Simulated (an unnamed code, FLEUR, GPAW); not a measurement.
# MnPt: programs and potentials compared

```
CELL_PARAMETERS angstrom
2.83000 0.00000 0.00000
0.00000 2.83000 0.00000
0.00000 0.00000 3.66000
ATOMIC_POSITIONS crystal
Pt 0.50000 0.50000 0.50000
Mn 0.00000 0.00000 0.00000
```

Alike in all runs: task band structure; functional PBEsol; k mesh 9 × 9 × 7; occupations fermi-dirac, width 0.05 eV; collinear spin, ferromagnetic start; no spin-orbit coupling. Pressure is positive in compression and, in plane waves, holds the error of the finite cutoff.

| program and potentials | plane-wave cutoff (eV) | notes | band gap (eV) | pressure (GPa) | net moment per atom (μB) |
| --- | --- | --- | --- | --- | --- |
| FLEUR, all-electron, FLAPW | - | - | no gap | - | 2.07 |
| unnamed code, all-electron LAPW, scalar-relativistic | - | - | no gap | -4.14 | 2.07 |
| GPAW, PAW data sets generated for this functional | 600 | - | no gap | -3.70 | 2.05 |

None finds a gap. The pressure spans -4.14 (unnamed code, all-electron LAPW, scalar-relativistic) to -3.70 GPa (GPAW, PAW data sets generated for this functional), with all-electron results at -4.14. The net moment per atom spans 2.05 (GPAW, PAW data sets generated for this functional) to 2.07 μB (FLEUR, all-electron, FLAPW), with all-electron results at 2.07. The state is the one that the start led to, which needn't be the lowest.

Differences between rows come from potentials, basis sets and numerical settings, since the functional is the same but for its coding. Runs on potential files found faulty are left out.

Wall-clock, with 2 atoms in the input: PBEsol band structure in the unnamed code, 43 s on 2 threads, on Arm Neoverse V1. Time covers all that its run computed. The hosts were shared, and the unnamed code was a development build.
